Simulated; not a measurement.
Method: DFT PBE, scalar-relativistic, plane waves, PAW. All cells share a 420 eV cutoff and Γ-centred k meshes spaced at most about 0.3 Å⁻¹ (about 0.25 or finer for metals, 2π included). No spin polarisation.

All energies are static (0 K, no zero-point motion).

Compare these two cells of LaRu2, each relaxed at this level.

A.

Space group P4/mmm (No. 123). a = 3.998 Å, b = 3.998 Å, c = 4.668 Å, α = 90.00°, β = 90.00°, γ = 90.00°
```csv
atom,site,symmetry,x,y,z
La,1a,4/mmm,0.0000,0.0000,0.0000
Ru,2h,4mm,0.5000,0.5000,0.2511
```

B.

Space group Fm-3m (No. 225). a = 6.295 Å, b = 6.295 Å, c = 6.295 Å, α = 90.00°, β = 90.00°, γ = 90.00°
```csv
atom,site,symmetry,x,y,z
La,4a,m-3m,0.0000,0.0000,0.0000
Ru,8c,-43m,0.2500,0.2500,0.7500
```

Question: Which is lower in energy, and by how much?

Answer: A is lower, by 234 meV/atom. A has space group P4/mmm (No. 123), 24.9 Å³/atom and no gap on its mesh; B has the fluorite type, space group Fm-3m (No. 225), 20.8 Å³/atom and no gap. Counting all near atoms (those within 1.25 times the shortest distance at each site; a plus sign parts nearer from farther groups), A has La 8, Ru 2 and B has La 8, Ru 4+6. The lower one is the more open, so pressure narrows the difference. Even the lower one lies +0.77 eV/atom against the reference forms of the elements (uncorrected), so neither is stable at this level. Both come from invented guesses. The lowest form computed isn't among them: it has the cubic Laves (C15) type, space group Fd-3m (No. 227), 19.1 Å³/atom, is reached from a Materials Project cell and lies 0.85 eV/atom below the best shown.

Cells relaxed within their symmetry can be saddle points. Some types were kept out of the candidates beforehand, so the set may lack a known form.
